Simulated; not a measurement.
Relaxed structure of CH2Cl2 on the (110) surface of GaSb, one molecule per 53.1 Å² (the molecule's atoms stand last):

```yaml
crystal:
  lattice:
    - [8.66808, 0.00000, 0.00000]
    - [0.00000, 6.12926, 0.00000]
    - [0.00000, 0.00000, 26.31266]
  atoms:
    - { symbol: Ga, position: [0.25000, 0.50000, 0.30404] }
    - { symbol: Ga, position: [0.75000, 0.50000, 0.30404] }
    - { symbol: Sb, position: [0.50000, 0.25000, 0.30404] }
    - { symbol: Sb, position: [0.00000, 0.25000, 0.30404] }
    - { symbol: Ga, position: [0.50000, 0.00000, 0.38639] }
    - { symbol: Ga, position: [0.00000, 0.00000, 0.38639] }
    - { symbol: Sb, position: [0.75000, 0.75000, 0.38639] }
    - { symbol: Sb, position: [0.25000, 0.75000, 0.38639] }
    - { symbol: Ga, position: [0.75132, 0.50764, 0.47381] }
    - { symbol: Ga, position: [0.24986, 0.50853, 0.47418] }
    - { symbol: Sb, position: [0.00081, 0.25618, 0.46832] }
    - { symbol: Sb, position: [0.50030, 0.25901, 0.46852] }
    - { symbol: Ga, position: [0.00198, 0.95006, 0.53873] }
    - { symbol: Ga, position: [0.49826, 0.94165, 0.53530] }
    - { symbol: Sb, position: [0.25112, 0.72166, 0.56313] }
    - { symbol: Sb, position: [0.74931, 0.72626, 0.56197] }
    - { symbol: Cl, position: [0.77445, 0.04405, 0.69558] }
    - { symbol: C, position: [0.80965, 0.23872, 0.64727] }
    - { symbol: Cl, position: [0.00619, 0.23599, 0.62566] }
    - { symbol: H, position: [0.73752, 0.20038, 0.61429] }
    - { symbol: H, position: [0.78720, 0.40249, 0.66189] }
```

Level of theory: DFT PBE+D3(BJ), scalar-relativistic, plane waves, PAW. Cutoff 420 eV; k points 2×3×1 on the computed 21-atom cell (Γ-centred); Gaussian smearing, width 0.10 eV; no spin polarisation. The cell repeats along c with a dipole correction in the vacuum.

The slab and the molecular layer are also computed alone at these places.

(1) How does the adsorption energy per molecule split into interaction and deformation?

(2) How much charge moves across the plane at z = 15.49 Å, midway between slab and molecule?

(3) How does the density difference (whole less rigid parts, positive where electrons gather), summed over the plane, run along c?

Answers

(1) E_ads = -0.492 eV: interaction of the rigid parts -0.485 eV, deformation of the slab +0.015 eV, deformation of the molecule with its lateral interactions -0.022 eV.

(2) About 0.03 electrons a cell move down to the slab; half the integral of |Δρ| is 0.21 e.

(3) (z (Å), Δρ (e/Å)): (6.14, 0.001), (6.29, 0.001), (6.58, 0.002), (6.72, 0.002), (7.02, 0.003), (7.16, 0.002), (7.46, -0.001), (7.60, -0.002), (7.89, -0.004), (8.04, -0.004), (8.19, -0.004), (8.48, -0.002), (8.62, -0.001), (8.92, 0.003), (9.06, 0.004), (9.36, 0.004), (9.50, 0.003), (9.79, -0.001), (9.94, -0.002), (10.23, -0.002), (10.38, -0.003), (10.53, -0.002), (10.82, 0.001), (10.96, 0.004), (11.26, 0.007), (11.40, 0.007), (11.69, 0.003), (11.84, -0.001), (12.13, -0.006), (12.28, -0.007), (12.43, -0.005), (12.72, 0.000), (12.86, 0.004), (13.16, 0.015), (13.30, 0.019), (13.59, 0.018), (13.74, 0.012), (14.03, 0.001), (14.18, 0.002), (14.47, -0.003), (14.62, -0.003), (14.76, 0.003), (15.06, 0.027), (15.20, 0.039), (15.50, 0.051), (15.64, 0.045), (15.93, 0.012), (16.08, -0.003), (16.37, -0.004), (16.52, -0.005), (16.66, -0.015), (16.96, -0.043), (17.10, -0.049), (17.40, -0.040), (17.54, -0.033), (17.83, -0.020), (17.98, -0.015), (18.27, -0.008), (18.42, -0.005), (18.71, -0.003), (18.86, -0.003), (19.00, -0.002), (19.30, -0.001), (19.44, -0.001), (19.73, 0.000), (19.88, 0.000), (20.17, 0.000), (20.32, 0.000), (20.61, 0.000), (20.76, 0.000)

Wall time of the runs, where recorded: PBE+D3(BJ) cell relaxation (2 atoms), 2.3 s; PBE+D3(BJ) single point (3 runs, 5 to 21 atoms), 1.9 to 13 s each; PBE+D3(BJ) relaxation (5 runs, 5 to 21 atoms), 12 s to 12 min each. They ran on 4 threads of various AMD EPYC, Arm Neoverse and Intel Xeon processors. Launch command of the longest: `dft run input.yaml --threads 4 --pin off --max-ram 10240MiB --backend cpu --events-out ev --progress --plain --runs-dir out`. This isn't a like-for-like benchmark. The hosts were shared, and the program was a development build.
